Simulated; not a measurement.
**Run times of several calculations on BiIO4**

Cell: 24 atoms, space group Pca2_1, a = 5.641 Å, b = 11.068 Å, c = 5.712 Å, α = 90.00°, β = 90.00°, γ = 90.00°.

All runs are DFT with the program on 1 thread of Arm Neoverse V2 (aarch64; 8 cores open to the job, memory cap 3.0 GiB, no GPU), a shared host.

Task: Rank the runs by wall time, shortest first.
A. relaxation of the ions, PBE, 420 eV, 4×2×4 k-points, smearing 0.02 eV
B. single point at relaxed positions, r2SCAN, 500 eV, 4×2×4 k-points, smearing 0.02 eV
C. single point, PBE, 420 eV, 4×2×4 k-points, smearing 0.02 eV

Result: C (1.9 min, 0.94 GiB), B (3.8 min, 1.6 GiB), A (7.2 min, 1.1 GiB).
